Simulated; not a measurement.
NbRh:

```
Rh Nb
1.0
     2.84200    0.00000    0.00000
     0.00000    2.84200    0.00000
     0.00000    0.00000    3.80900
Rh Nb
1 1
Direct
  0.50000 0.50000 0.50000
  0.00000 0.00000 0.00000
```

| Quantity | Value |
| --- | --- |
| Program | unnamed code |
| Task | relaxation of cell and atoms |
| Functional | PBEsol |
| Potentials or basis | all-electron LAPW, scalar-relativistic |
| Basis error allowed | 0.001 eV/atom |
| k mesh | 9 × 9 × 7 |
| Occupations | fermi-dirac, width 0.05 eV |
| Spin | no spin polarisation |

At the start: volume 15.38 Å³/atom.

Problem. Where does the relaxation end?

Solution. Over 5 steps the energy falls by 2.1 meV/atom and the volume is 15.30 Å³/atom (-0.5 %); space group P4/mmm (No. 123, to 0.05 Å).

Step by step:
```tsv
step	energy change (eV)	largest force (eV/Å)	volume (Å³)
1	0.0000	0.0000	30.77
2	-0.0041	0.0000	30.64
3	-0.0042	0.0000	30.58
4	-0.0042	0.0000	30.60
5	-0.0042	0.0000	30.60
```

Final structure:
```
CELL_PARAMETERS angstrom
2.82195 0.00000 0.00000
0.00000 2.82195 0.00000
0.00000 0.00000 3.84306
ATOMIC_POSITIONS crystal
Rh 0.50000 0.50000 0.50000
Nb 0.00000 0.00000 0.00000
```

Cost: the PBEsol cell relaxation behind this (2 atoms in its input) took 83 s of wall time on one thread of Arm Neoverse V1, with a peak memory of 0.4 GiB. Command: `dft run input.yaml --threads 1 --pin off --max-ram 3072MiB --backend cpu --events-out ev --progress --plain --runs-dir out`. The host was shared, and the program was a development build.
